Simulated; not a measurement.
## HfC under changes of volume

One of the cells (12.568 Å³/atom); the others are scaled copies at fixed shape and fractional positions:

```
Hf C
1.0
     0.00000    2.32500    2.32500
     2.32500    0.00000    2.32500
     2.32500    2.32500    0.00000
Hf C
1 1
Direct
  0.50000 0.50000 0.50000
  0.00000 0.00000 0.00000
```

| Quantity | Value |
| --- | --- |
| Program | unnamed code |
| Functional | r2SCAN |
| Potentials or basis | all-electron LAPW, scalar-relativistic |
| Cutoff | 303 eV (chosen from the basis error) |
| Basis error allowed | 0.001 eV/atom |
| k mesh | 10 × 10 × 10 |
| Occupations | fermi-dirac, width 0.05 eV |
| Spin | no spin polarisation |

```tsv
volume (Å³/atom)	energy over the lowest point (meV/atom)	pressure (GPa)
11.814	30.96	15.3
12.065	11.77	9.2
12.317	1.74	3.7
12.568	0.00	-1.4
12.819	?	?
13.071	18.38	-10.1
13.322	37.14	-13.8
```

Problem. What does the run at 12.819 Å³/atom give?

Solution. Energy over the lowest point 5.78 meV/atom; pressure -5.9 GPa.

Worked out: A Birch-Murnaghan fit of order 3 (a polynomial in V^(-2/3)) to the other rows has its minimum at 12.50 Å³/atom with B0 = V·E''(V) = 245 GPa and B' = 3.9. It gives 5.76 meV/atom at 12.819 Å³/atom, against the run's 5.78, and -dE/dV = -5.9 GPa, against -5.9.

Energies are extrapolated to zero smearing.

Timing: 7 timed runs behind this (r2SCAN single point; inputs of 2 atoms) took 12 to 14 s of wall time each (median 13 s), on one thread of Arm Neoverse V2. Launch command: `dft run input.yaml --threads 1 --pin off --max-ram 3072MiB --backend cpu --events-out ev --progress --plain --runs-dir out`. The hosts were shared with other jobs. The program was a development build.
